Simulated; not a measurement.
The system is EuGe3Rh.

```
Eu Rh Ge
1.0
    -2.20492    2.20492    5.03500
     2.20492   -2.20492    5.03500
     2.20492    2.20492   -5.03500
Eu Rh Ge
1 1 3
Direct
  0.00196 0.00196 0.00000
  0.34877 0.34877 0.00000
  0.58654 0.58654 0.00000
  0.74427 0.24427 0.50000
  0.24427 0.74427 0.50000
```

The cell is a database's computed one.

Base run:

```yaml
Program: an electronic-structure code
Functional: revPBE
Potentials_or_basis: built-in PAW
Cutoff: "420 eV (not typed: the program's choice for these potentials)"
k_mesh: 9 × 9 × 9
Occupations: fermi-dirac, width 0.05 eV
Spin: collinear spin, ferromagnetic start
Starting_moments: "[7.0, 0.6, 0.0, 0.0, 0.0] μB"
```

Its results: band gap on the k mesh none (metal or under the smearing width); pressure 3.6 GPa; net moment 6.73 μB per cell; site moments Eu +6.68; Rh -0.03; Ge -0.01 μB; largest force 0.085 eV/Å.

The run is repeated on the same cell with these changes: functional from revPBE to BLYP. What comes out?

Band gap on the k mesh none (metal or under the smearing width); pressure 7.7 GPa; net moment 6.74 μB per cell; site moments Eu +6.70; Rh -0.02; Ge -0.01 μB; largest force 0.176 eV/Å.

Caveats: spin-orbit coupling is left out, which moves the levels of the heavy elements; without U or exact exchange the f levels are misplaced, which can close gaps and shift moments and volumes; the PAW data sets come from PBE, with cores solved anew for the run's functional, which leaves a small shift of forces and pressure.

Wall-clock times with 5 atoms in the input: revPBE band structure, 45 s; BLYP band structure, 48 s. They ran on 2 threads of AMD EPYC 9R45 (Zen 5). Launch command: `dft run input.yaml --threads 2 --pin off --max-ram 5632MiB --backend cpu --events-out ev --progress --plain --runs-dir out`. The times give a sense of scale, and aren't a controlled comparison. The hosts were shared, and the program was a development build.
